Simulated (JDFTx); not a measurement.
Runs of JDFTx 1.7.0 (patched build) on Li2S. Symmetry: Fm-3m, No. 225, cubic system. Conventional cell: a = 5.689 Å, b = 5.689 Å, c = 5.689 Å, α = 90.00°, β = 90.00°, γ = 90.00°. S (site symmetry m-3m) has 8 Li at 2.46 Å as nearest neighbours. Around Li (site symmetry -43m) lie 4 S at 2.46 Å. 

```csv
task,level,potentials or basis,cell,local potential set to -Z/r beyond,further solve for the empty bands,gap on the mesh (eV),pressure (GPa),relaxed volume (Å³/atom)
relaxation of cell and atoms,PBEsol+D3(BJ),PseudoDojo-SR-PBEsol-0.4.1-standard with smoothed tails,relaxed,6 bohr,no,3.16,0.0,14.21
relaxation of cell and atoms,PBE+D3(BJ),PseudoDojo-SR-PBE-0.5-standard with smoothed tails,relaxed,6 bohr,no,3.34,0.0,14.40
relaxation of cell and atoms,BLYP,PseudoDojo-SR-PBE-0.5-standard with smoothed tails,relaxed,6 bohr,no,(b),0.0,(a)
single point,PBE,PseudoDojo-SR-PBE-0.5-standard,"atoms moved at random, drawn with an rms of 0.05 Å",-,yes,3.34,0.5,-
single point,PBE,PseudoDojo-SR-PBE-0.5-standard,as given,-,yes,3.39,0.4,-
```

Alike in all rows: no spin polarisation; k mesh 8 × 8 × 8; cutoff (eV) 1007; smearing fermi-dirac 0.05 eV.

Question: Estimate the missing entries.

Answer: (a) 15.99; (b) 3.64.

Caveats: the plane waves are those of the starting cell, so after so large a change of volume the result is rough (some runs); the potentials were made for another functional, which shifts forces and pressure (some runs).

A k mesh can miss the band edges.

Wall-clock times with 3 atoms in the input: BLYP cell relaxation, 3.3 min; PBE+D3(BJ) cell relaxation, 4 min; PBEsol+D3(BJ) cell relaxation, 4.3 min; PBE single point (2 runs), 66 s to 9.6 min each. They ran on one thread of Arm Neoverse V2. Launch command: `jdftx -c 1 -i Li2S.in -o Li2S.out`. This isn't a like-for-like benchmark. The hosts were shared with other jobs, which can slow a run.
